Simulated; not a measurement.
## Strain and the gap of FeP2 (Pnnm)

FeP2 (Pnnm) from a database structure, relaxed with r2SCAN in a plane-wave code. It is orthorhombic, Pnnm (No. 58); a = 4.929 Å, b = 5.633 Å, c = 2.717 Å in the conventional setting, 12.57 Å³ an atom. Fe has 6 P at 2.24 Å; P has 3 Fe at 2.24 Å and 1 P at 2.24 Å.

The axes x, y and z are those of this cell:
```yaml
crystal:
  lattice:
    - [4.92854, 0.00000, 0.00000]
    - [0.00000, 5.63342, 0.00000]
    - [0.00000, 0.00000, 2.71711]
  atoms:
    - { symbol: Fe, position: [0.50000, 0.50000, 0.50000] }
    - { symbol: Fe, position: [0.00000, 0.00000, 0.00000] }
    - { symbol: P, position: [0.32868, 0.86922, 0.50000] }
    - { symbol: P, position: [0.67132, 0.13078, 0.50000] }
    - { symbol: P, position: [0.17132, 0.36922, 0.00000] }
    - { symbol: P, position: [0.82868, 0.63078, 0.00000] }
```

Unstrained: With PBE the valence top lies at k = (0, 0.464, 0.198) and the conduction bottom at Γ–Z (0.55 of the way from Γ), 0.409 eV higher; the smallest vertical gap, at k = (0, 1/4, 0.300), is 0.679 eV. With r2SCAN the valence top lies at k = (0, 0.464, 0.198) and the conduction bottom at Γ–Z (0.55 of the way from Γ), 0.669 eV higher; the smallest vertical gap, at k = (0, 1/4, 0.300), is 0.930 eV. With HSE06 the valence top lies at T and the conduction bottom at Γ–Z (0.55 of the way from Γ), 1.577 eV higher; the smallest vertical gap, at T, is 2.047 eV. Meshes: PBE 6×4×10, r2SCAN 6×4×10, HSE06 4×4×6. Strains are changes of length per length. After each strain the atoms were relaxed again with r2SCAN in this cell and within any symmetry left, so distortions that break it or need a larger cell weren't tested; points keep the names that they have in the unstrained zone. No spin polarisation and no zero-point or thermal motion.

Changes of the least gap in eV (an overlap counts as a negative gap):
```
                            strain  volume change (%)  space group     PBE  r2SCAN   HSE06  energy rise, r2SCAN (meV/atom)
          uniaxial -5.76 % along x               -5.8         Pnnm  -0.036  -0.063  -0.256                            63.1
 isotropic +5.13 % on every length              +16.2         Pnnm  -0.131  -0.135  -0.036                           148.9
biaxial -1.64 % in x and y, z held               -3.3         Pnnm  +0.029  +0.021  -0.018                            12.1
```

Uniaxial -5.76 % along x, other directions held. HSE06: the gap goes from 1.577 to 1.321 eV (-0.256 eV); the edges go from T → Γ–Z (0.55) to (-1/2, -1/2, 0.130) → Γ–Z (0.56). Stress change with r2SCAN, compression positive: xx +29.07, yy +6.40, zz +8.79 GPa.

Isotropic +5.13 % on every length. HSE06: the gap goes from 1.577 to 1.541 eV (-0.036 eV). Stress change with r2SCAN, compression positive: xx -23.48, yy -20.37, zz -17.24 GPa. For HSE06, dE_g/d ln V = -0.2 eV over this step.

Biaxial -1.64 % in x and y, z held. HSE06: the gap goes from 1.577 to 1.559 eV (-0.018 eV); the edges go from T → Γ–Z (0.55) to R → Γ–Z (0.54). Stress change with r2SCAN, compression positive: xx +9.42, yy +10.37, zz +2.74 GPa.

Where an edge lies off the special points, it is a point of the mesh or the k point where a search put PBE's edge or least direct gap, reused for the other functionals, whose own edges may lie a little apart.

Coordinates of k points refer to the reciprocal vectors of the primitive cell of the runs.

The meshes of the hybrids are coarse, so their gaps aren't converged to the digits shown.

Wall times with 6 atoms in the input: PBE single point (4 runs), 3.1 to 3.9 s each; r2SCAN single point (4 runs), 7.1 to 10 s each; HSE06 single point (4 runs), 99 s to 2.3 min each. They ran on 4 threads of Arm Neoverse V2. Launch command: `dft run input.yaml --threads 4 --pin off --max-ram 4608MiB --backend cpu --events-out ev --progress --plain --runs-dir out`. The times give a sense of scale, and aren't a controlled comparison. The hosts were shared, so the times are rough. The program was a development build.
